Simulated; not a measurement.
# FeBiO3 (R-3m): notebook, part 2 of 2

## Step 3: Relaxation of cell and atoms, PBE, collinear spin, ferromagnetic start, target pressure 2 GPa, at which the enthalpy is minimised

input.yaml

```yaml
crystal:
  lattice:
    - [2.7847143978, 1.6077556072, 2.2975621059]
    - [-2.7847143978, 1.6077556072, 2.2975621059]
    - [0.0, -3.2155112144, 2.2975621059]
  atoms:
    - { symbol: Bi, position: [0.0, 0.0, 0.0] }
    - { symbol: Fe, position: [0.5, 0.5, 0.5], spin: 3.0 }
    - { symbol: O, position: [0.5, 0.5, 0.0] }
    - { symbol: O, position: [0.5, 0.0, 0.5] }
    - { symbol: O, position: [0.0, 0.5, 0.5] }
hamiltonian:
  xc: pbe
  pseudopotentials: { kind: paw }
magnetization:
  spin_polarized: true
kpoints:
  mp_grid: { grid: [5, 5, 5] }
scf:
  occupations: { method: fermi_dirac, width: 0.05 }
output:
  forces: true
  stress: true
  eigenvalues: true
relax:
  f_tol: 0.01
  max_steps: 40
  cell: { stress_tol: 0.05, p_target: 2.0 }
```

Potentials or basis: built-in PAW.

Command:

```sh
$ dft run input.yaml --threads 2 --pin off --max-ram 5632MiB --backend cpu --events-out ev --progress --plain --runs-dir out
```

Standard output:

```text
Warning: RAYON_NUM_THREADS=2 ignored (pool sized by the plan → 2); use --threads N
Engine: dft, aarch64-unknown-linux-gnu
Pseudopotentials: kind: paw
Pseudopotential: Bi, paw, valence charge 15, recommended cutoff 420 eV (normal), Bi.paw
Pseudopotential: Fe, paw, valence charge 16, recommended cutoff 420 eV (normal), Fe.paw
Pseudopotential: O, paw, valence charge 6, recommended cutoff 420 eV (normal), O.paw
[... 181 lines left out ...]
  k-point 1 ↑: bands = ["-75.5148", "-41.5510", "-41.5502", "-41.5502", "-10.3120", "-10.2987", "-10.2392", "-10.2392", "-10.2314", "-6.2500", "-4.4297", "-4.3342", "3.1233", "7.5699", "7.5739", "7.5739", "9.7772", "9.7772", "10.3106", "10.5576", "10.7903", "11.0560", "11.0562", "11.7825", "11.7826", "12.1136", "13.3900", "16.5422", "17.8581", "17.8583", "22.1098", "22.7399"]
  k-point 2 ↑: bands = ["-75.5148", "-41.5522", "-41.5501", "-41.5501", "-10.3013", "-10.2667", "-10.2511", "-10.2511", "-10.2306", "-5.7510", "-4.7602", "-4.3455", "2.6178", "7.0335", "8.0951", "8.0951", "8.8957", "8.8957", "10.3501", "10.7929", "11.1855", "11.2153", "11.2155", "12.1137", "12.3383", "12.3383", "14.0591", "14.4544", "17.1391", "17.1394", "23.3662", "24.4657"]
  k-point 18 ↓: bands = ["-72.3518", "-38.4714", "-38.4714", "-38.4714", "-10.2933", "-10.2918", "-10.2918", "-10.2183", "-10.2183", "-4.5191", "-4.3083", "-4.3082", "2.9207", "6.5436", "6.6262", "6.6262", "7.4832", "8.3486", "8.3486", "11.9079", "11.9079", "11.9909", "14.4493", "14.6120", "14.6121", "17.3351", "17.9246", "17.9247", "17.9760", "17.9760", "23.9438", "23.9441"]
--- Relaxed structure (5 steps of the walk, 5 accepted, 2 SCFs on fresh bases) ---
  F+E_penalty+E_count = -18577.09558737 eV   max|allowed force component| = 8.625e-30 eV/Å   (the final SCF, on the basis selected at the relaxed cell)
  cell:  # Å, volume = 56.7946 Å³
    - [2.718008787834183, 1.569243105315834, 2.219292608492396]
    - [-2.718008787834183, 1.569243105315834, 2.219292608492396]
    - [1.4720909357651262e-33, -3.138486210631668, 2.219292608492396]
  atoms:
    - { symbol: Bi, position: [-7.608224466606549e-34, -1.3509088077538208e-33, -9.28319725582137e-34] }
    - { symbol: Fe, position: [0.5, 0.5, 0.5] }
    - { symbol: O, position: [0.5, 0.5, 0.0] }
    - { symbol: O, position: [0.5, 0.0, 0.5] }
    - { symbol: O, position: [0.0, 0.5, 0.5] }
```

Run time: 18 s. Hardware: 2 threads of Arm Neoverse V2, shared host; peak memory 0.39 GiB.

Results:

- Free energy: -18577.0956 eV
- Relaxed volume: 11.36 Å³/atom
- Relaxed cell: a = 3.844 Å, b = 3.844 Å, c = 3.844 Å, α = 90.00°, β = 90.00°, γ = 90.00°
- Space group after relaxing (to 0.05 Å): Pm-3m (No. 221)
- Energy change on relaxing (the enthalpy is what falls): -24.8 meV/atom
- Ionic steps: 7
- Pressure after relaxing: 2.0 GPa
- Band gap on the k mesh: none (metal or under the smearing width)
- Net moment: 3.01 μB per cell
- Absolute moment: 3.07 μB per cell
- Site moments: Bi +0.01; Fe +2.49; O +0.08 μB

The path:
| step | energy change (eV) | largest force (eV/Å) | volume (Å³) |
| --- | --- | --- | --- |
| 1 | 0.0000 | 0.0000 | 61.72 |
| 2 | -0.1362 | 0.0000 | 58.02 |
| 3 | -0.1351 | 0.0000 | 56.59 |
| 4 | -0.1388 | 0.0000 | 56.91 |
| 5 | -0.1250 | 0.0000 | 56.91 |
| 6 | -0.1242 | 0.0000 | 56.79 |
| 7 | -0.1240 | 0.0000 | 56.79 |

Final structure:
```
CELL_PARAMETERS angstrom
2.71801 1.56924 2.21929
-2.71801 1.56924 2.21929
0.00000 -3.13849 2.21929
ATOMIC_POSITIONS crystal
Bi 0.00000 0.00000 0.00000
Fe 0.50000 0.50000 0.50000
O 0.50000 0.50000 0.00000
O 0.50000 0.00000 0.50000
O 0.00000 0.50000 0.50000
```

Levels at points of the mesh, in eV from the Fermi level:
Spin up:
| k point | band 23 | band 24 | band 25 | band 26 | band 27 | band 28 | band 29 | band 30 |
| --- | --- | --- | --- | --- | --- | --- | --- | --- |
| (0.00, 0.00, 0.00) | -3.11 | -3.11 | -3.11 | -2.12 | -2.12 | 4.12 | 4.12 | 4.12 |
Spin down:
| k point | band 21 | band 22 | band 23 | band 24 | band 25 | band 26 |
| --- | --- | --- | --- | --- | --- | --- |
| (0.00, 0.00, 0.00) | -3.02 | -3.02 | -0.84 | -0.84 | -0.84 | 0.61 |

Caveat: the plane-wave basis is chosen anew once the cell has moved, so the energies of steps on either side of that aren't comparable; the pressure holds a Pulay correction of +0.7 GPa for the finite cutoff; spin-orbit coupling is left out, which moves the levels of the heavy elements; a cell with one magnetic atom can't hold antiferromagnetic order, which such compounds often take; semilocal functionals often make such compounds metallic where correlation or magnetic order opens a gap, which also shifts bond lengths.

## Step 4: Relaxation of cell and atoms, PBE, collinear spin, ferromagnetic start, target pressure 5 GPa, at which the enthalpy is minimised

Changes to input.yaml since step 3:

```diff
@@ -27,2 +27,2 @@
   max_steps: 40
-  cell: { stress_tol: 0.05, p_target: 2.0 }
+  cell: { stress_tol: 0.05, p_target: 5.0 }
```

Potentials or basis: built-in PAW.

Command:

```sh
$ dft run input.yaml --threads 2 --pin off --max-ram 5632MiB --backend cpu --events-out ev --progress --plain --runs-dir out
```

Standard output:

```text
Warning: RAYON_NUM_THREADS=2 ignored (pool sized by the plan → 2); use --threads N
Engine: dft, aarch64-unknown-linux-gnu
Pseudopotentials: kind: paw
Pseudopotential: Bi, paw, valence charge 15, recommended cutoff 420 eV (normal), Bi.paw
Pseudopotential: Fe, paw, valence charge 16, recommended cutoff 420 eV (normal), Fe.paw
Pseudopotential: O, paw, valence charge 6, recommended cutoff 420 eV (normal), O.paw
Functional definition: PBE
  parameter kappa = 0.804
  parameter beta = 0.06672455060314922
  exchange = pbe_x(kappa = kappa, mu = beta*pi^2/3)
  correlation = pbe_c(beta = beta)
Crystal: 5 atoms, lattice volume = 61.719 Å³
Basis set: ecut = 420 eV, 1213 PW (Γ), exchange–correlation on 54×54×54 points (8 copies of the dense FFT grid, shifted against one another)
Bands: 32, of which v1, the nominal top of the filled ones, is band 25 counted from 1 (24 counted from 0)
Symmetry: 12 space group operations
Space group: R-3m (ITA 166), of the structure as read, at distance tolerance 4.0e-5 Å
Magnetic group: BNS 166.97 (UNI 1327), of the structure as read, at distance tolerance 4.0e-5 Å
k-points: 19 of 125
Non-local potential: Bi, projectors of the file, l = 0: 2, l = 1: 2, l = 2: 2, l = 3: 2
Non-local potential: Fe, projectors of the file, l = 0: 3, l = 1: 2, l = 2: 3, l = 3: 1
Non-local potential: O, projectors of the file, l = 0: 2, l = 1: 2, l = 2: 1
PAW form: soft (Blöchl's): semilocal exchange-correlation on the pseudo side does not see the compensation charge
PAW one-centre angular grid: Bi, 590 points (default); XC on 64 Gauss nodes
PAW one-centre angular grid: Fe, 590 points (default); XC on 64 Gauss nodes
PAW one-centre angular grid: O, 110 points (default); XC on 64 Gauss nodes
Initial density: superposition of atomic densities (chi_scale 0.1, normalization cell, long waves kept (reshape's long-wave potential 0.01 eV rms))
Starting moments: Σ|m| = 3 μB on 1 of 5 sites
Initial wavefunctions: pseudopotential atomic-orbital guess
Functional: x = pbe(κ = 0.804, μ = 0.2195149727645171), c = pbe(β = 0.06672455060314922)
SCF iter   1: F=—  HF=-18577.076902 eV  |F-HF|=—  |Δ(HF+E_count)|=         —  Δρ=6.37e-2 (↑6.37e-2 ↓3.05e-2)  dr2=5.20e0  dr2_m=3.53e-1  M=3.386 μB ∫|m|=3.394 μB  β_m=0.30  ethr=3.10e-3  ⟨swp⟩=5.1  Hψ=4430  notcnv=0  defer=2
Mixer restart at iter 1: flushing history
[... 124 lines left out ...]
Free energy (F): -18577.075310 eV
Harris-Foulkes:  -18577.075310 eV  (|F-HF|=1.46e-11)
Internal energy: -18577.057589 eV  (E = F + TS)
E sigma→0 (E₀):  -18577.066449 eV
Entropy (-TS):   -0.017721 eV (-3.544 meV/atom)
Fermi energy:    14.563654 eV
--- Per-component energies (eV) ---
  E_band       = -270.438835
  E_kinetic    = 1170.525227
  E_local      = -4654.735529  (includes V_loc(G=0)·N_el)
  E_nonlocal   = 929.352744
  E_hartree    = 1775.226027
  E_xc         = -491.057177
  E_vxc        = -579.037486  (∫ρ·V_xc dr)
  E_paw        = -12500.602956  (= ΣΔE_a)
  E_vpaw       = -687.003440  (= ΣTr[D̂ρ^β])
  E_aug_tail   = 0.007860  (compensation charges beyond the density's cutoff)
  E_ewald      = -4805.773784
  E_smearing   = -0.017721  (= −TS)
  E_closure    = -0.000000  (closes the sum)
  Σ components = -18577.075310   (vs F -18577.075310, Δ=0.00e0)
--- Forces (eV/Å), atoms counted from 1 ---
  atom   1  Bi     0.00000000     0.00000000     0.00000000
  atom   2  Fe    -0.00000000    -0.00000000     0.00000000
  atom   3  O      0.00000000    -0.00000000    -0.00000000
  atom   4  O      0.00000000     0.00000000     0.00000000
  atom   5  O      0.00000000     0.00000000     0.00000000
  max |Σ_I F_I| component: 2.58e-29 eV/Å
--- Stress (GPa, compression-positive) ---
        4.996805      -0.000000       0.000000
       -0.000000       4.996805       0.000000
        0.000000      -0.000000       4.994619
  P = ⅓ Tr σ = 4.9961 GPa (49.961 kbar)
--- Band table (eV; the first three rows and the last of 38) ---
  k-point 0 ↑: bands = ["-75.1554", "-41.1952", "-41.1952", "-41.1952", "-10.0014", "-10.0014", "-9.9084", "-9.9084", "-9.9084", "-6.2945", "-4.0882", "-4.0882", "3.9203", "7.5769", "7.5769", "7.5770", "10.9428", "10.9428", "10.9429", "11.1213", "11.1213", "11.1213", "11.3944", "11.3945", "11.3945", "12.5005", "12.5005", "18.7804", "18.7806", "18.7806", "21.8080", "21.8080"]
  k-point 1 ↑: bands = ["-75.1554", "-41.1960", "-41.1951", "-41.1951", "-9.9942", "-9.9802", "-9.9164", "-9.9164", "-9.9079", "-6.0743", "-4.1938", "-4.0964", "3.4358", "7.7820", "7.7820", "7.8054", "10.0387", "10.0387", "10.5917", "10.8016", "11.1229", "11.3240", "11.3241", "12.1109", "12.1109", "12.5006", "13.7785", "16.9289", "18.2706", "18.2708", "22.4569", "23.1588"]
  k-point 2 ↑: bands = ["-75.1554", "-41.1973", "-41.1950", "-41.1950", "-9.9823", "-9.9460", "-9.9292", "-9.9292", "-9.9070", "-5.5593", "-4.5362", "-4.1097", "2.9086", "7.2630", "8.3146", "8.3146", "9.1347", "9.1347", "10.5916", "11.1253", "11.4848", "11.4850", "11.4945", "12.5007", "12.6902", "12.6902", "14.4441", "14.8277", "17.5316", "17.5318", "23.7358", "24.9402"]
  k-point 18 ↓: bands = ["-72.0402", "-38.1640", "-38.1640", "-38.1640", "-9.9748", "-9.9730", "-9.9730", "-9.8921", "-9.8921", "-4.2833", "-4.0650", "-4.0650", "3.2135", "6.7567", "6.8021", "6.8021", "7.7047", "8.5639", "8.5639", "12.1811", "12.1811", "12.2635", "14.7737", "14.9383", "14.9383", "17.7363", "18.3358", "18.3359", "18.3818", "18.3819", "24.3707", "24.3709"]
--- Relaxed structure (5 steps of the walk, 5 accepted, 2 SCFs on fresh bases) ---
  F+E_penalty+E_count = -18577.07531008 eV   max|allowed force component| = 1.168e-29 eV/Å   (the final SCF, on the basis selected at the relaxed cell)
  cell:  # Å, volume = 55.8708 Å³
    - [2.703195276035951, 1.5606905202914814, 2.2071895623755675]
    - [-2.703195276035951, 1.5606905202914814, 2.2071895623755675]
    - [-1.1866713871459336e-33, -3.1213810405829627, 2.2071895623755675]
  atoms:
    - { symbol: Bi, position: [4.709289618424142e-34, -3.4134087836334194e-34, 4.906380947454308e-35] }
    - { symbol: Fe, position: [0.5, 0.5, 0.5] }
    - { symbol: O, position: [0.5, 0.5, 0.0] }
    - { symbol: O, position: [0.5, 0.0, 0.5] }
    - { symbol: O, position: [0.0, 0.5, 0.5] }
```

Run time: 18 s. Hardware: 2 threads of Arm Neoverse V2, shared host; peak memory 0.38 GiB.

Results:

* Free energy: -18577.0753 eV
* Relaxed volume: 11.17 Å³/atom
* Relaxed cell: a = 3.823 Å, b = 3.823 Å, c = 3.823 Å, α = 90.00°, β = 90.00°, γ = 90.00°
* Space group after relaxing (to 0.05 Å): Pm-3m (No. 221)
* Energy change on relaxing (the enthalpy is what falls): -20.7 meV/atom
* Ionic steps: 7
* Pressure after relaxing: 5.0 GPa
* Band gap on the k mesh: none (metal or under the smearing width)
* Net moment: 2.97 μB per cell
* Absolute moment: 3.03 μB per cell
* Site moments: Bi +0.02; Fe +2.44; O +0.08 μB

The path:
```csv
step,energy change (eV),largest force (eV/Å),volume (Å³)
1,0.0000,0.0000,61.72
2,-0.1397,0.0000,57.05
3,-0.1140,0.0000,55.70
4,-0.1230,0.0000,56.00
5,-0.1078,0.0000,56.00
6,-0.1044,0.0000,55.87
7,-0.1037,0.0000,55.87
```

Final structure:
```cif
data_structure
_symmetry_space_group_name_H-M 'P 1'
_symmetry_Int_Tables_number 1
_cell_length_a 3.8229
_cell_length_b 3.8229
_cell_length_c 3.8229
_cell_angle_alpha 89.999
_cell_angle_beta 89.999
_cell_angle_gamma 89.999
_cell_volume 55.87
loop_
_atom_site_label
_atom_site_type_symbol
_atom_site_fract_x
_atom_site_fract_y
_atom_site_fract_z
_atom_site_occupancy
Bi1 Bi 0.00000 0.00000 0.00000 1
Fe1 Fe 0.50000 0.50000 0.50000 1
O1 O 0.50000 0.50000 0.00000 1
O2 O 0.50000 0.00000 0.50000 1
O3 O 0.00000 0.50000 0.50000 1
```

Levels at points of the mesh, in eV from the Fermi level:
Spin up:
| k point | band 22 | band 23 | band 24 | band 25 | band 26 | band 27 | band 28 | band 29 | band 30 | band 31 |
| --- | --- | --- | --- | --- | --- | --- | --- | --- | --- | --- |
| (0.00, 0.00, 0.00) | -3.44 | -3.17 | -3.17 | -3.17 | -2.06 | -2.06 | 4.22 | 4.22 | 4.22 | 7.24 |
Spin down:
| k point | band 21 | band 22 | band 23 | band 24 | band 25 | band 26 |
| --- | --- | --- | --- | --- | --- | --- |
| (0.00, 0.00, 0.00) | -3.07 | -3.07 | -0.88 | -0.88 | -0.88 | 0.62 |

Caveat: the plane-wave basis is chosen anew once the cell has moved, so the energies of steps on either side of that aren't comparable; the pressure holds a Pulay correction of +0.7 GPa for the finite cutoff; spin-orbit coupling is left out, which moves the levels of the heavy elements; a cell with one magnetic atom can't hold antiferromagnetic order, which such compounds often take; semilocal functionals often make such compounds metallic where correlation or magnetic order opens a gap, which also shifts bond lengths. With open d or f shells a metallic result of PBE can be an artefact of self-interaction; +U or a hybrid may open a gap.

## Step 5: The runs side by side

```csv
cell,target pressure (GPa),gap on the mesh (eV),pressure (GPa),moment (μB)
relaxed,-,none,0.0,3.02
relaxed to 2 GPa,2,none,2.0,3.01
relaxed to 5 GPa,5,none,5.0,2.97
```

Alike in all rows: task relaxation of cell and atoms; level PBE; potentials or basis built-in PAW; spin collinear, ferromagnetic start; k mesh 5 × 5 × 5; cutoff (eV) 420; smearing fermi-dirac 0.05 eV.

Caveats: the plane-wave basis is chosen anew once the cell has moved, so the energies of steps on either side of that aren't comparable; spin-orbit coupling is left out, which moves the levels of the heavy elements; a cell with one magnetic atom can't hold antiferromagnetic order, which such compounds often take; semilocal functionals often make such compounds metallic where correlation or magnetic order opens a gap, which also shifts bond lengths.

Total energies depend on the potentials used, so only differences within one code and one set of settings carry meaning.
